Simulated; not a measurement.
**Convergence test, CdTe**

Theory: DFT PBE, scalar-relativistic, plane waves, PAW.

```
Cd Te
1.0
     4.62467    0.00000    0.00000
    -2.31233    4.00508    0.00000
     0.00000    0.00000   10.49998
Cd Te
3 3
Direct
  0.00000 0.49363 0.66667
  0.50637 0.50637 0.00000
  0.49363 0.00000 0.33333
  0.00000 0.49712 0.16667
  0.50288 0.50288 0.50000
  0.49712 0.00000 0.83333
```

* plane-wave cutoff: 420 eV
* Γ-centred k-mesh: 12×12×4
* spin treatment: unpolarised

The atoms stay fixed while the occupation rule is varied. ΔE is the energy extrapolated to zero smearing, less that of the reference run (12×12×4 Γ-centred mesh, Gaussian smearing 0.1 eV). The cell isn't necessarily relaxed at this level. Spin–orbit coupling is left out. Pressure is positive in compression.

```
     rule, width (eV)  ΔE (meV/atom)  ΔF, free energy (meV/atom) P (GPa) largest change of a force component (eV/Å)
         Gaussian 0.1              ?                           ?        ?                                           ?
        Gaussian 0.05           0.01                        0.04    -0.19                                       0.000
         Gaussian 0.3          -0.02                       -0.19    -0.19                                       0.000
         Gaussian 0.5           0.63                       -0.81    -0.17                                       0.000
     Fermi–Dirac 0.02           0.01                        0.03    -0.19                                       0.000
      Fermi–Dirac 0.3           9.51                       -8.56    -0.01                                       0.002
      Fermi–Dirac 0.5           47.2                       -62.4     0.65                                       0.010
Methfessel–Paxton 0.3              ?                           ?        ?                                           ?
Methfessel–Paxton 0.5              ?                           ?        ?                                           ?
            cold 0.02           0.02                        0.06    -0.20                                       0.000
            cold 0.05           0.03                        0.08    -0.19                                       0.000
             cold 0.1           0.04                        0.13    -0.19                                       0.000
          tetrahedron              ?                           ?        ?                                           ?
```

Question: Fill in the withheld rows.

Answer: The withheld rows:

| rule, width (eV) | ΔE (meV/atom) | ΔF, free energy (meV/atom) | P (GPa) | largest change of a force component (eV/Å) |
| --- | --- | --- | --- | --- |
| Gaussian 0.1 | 0.00 | 0.00 | -0.19 | 0.000 |
| Methfessel–Paxton 0.3 | -0.07 | 0.35 | -0.20 | 0.000 |
| Methfessel–Paxton 0.5 | -0.86 | 0.37 | -0.19 | 0.000 |
| tetrahedron | 0.02 | 0.06 | -0.20 | 0.000 |

This form isn't the usual stable structure of the compound.

Run times: 13 timed runs behind this (PBE single point; inputs of 6 atoms) took 51 to 78 s of wall time each (median 55 s), on one thread of Intel Xeon Platinum 8259CL (Skylake/Cascade Lake). Launch command: `dft run input.yaml --threads 1 --pin off --max-ram 2560MiB --backend cpu --events-out ev --progress --plain --runs-dir out`. The hosts were shared, so the times are rough. The program was a development build.
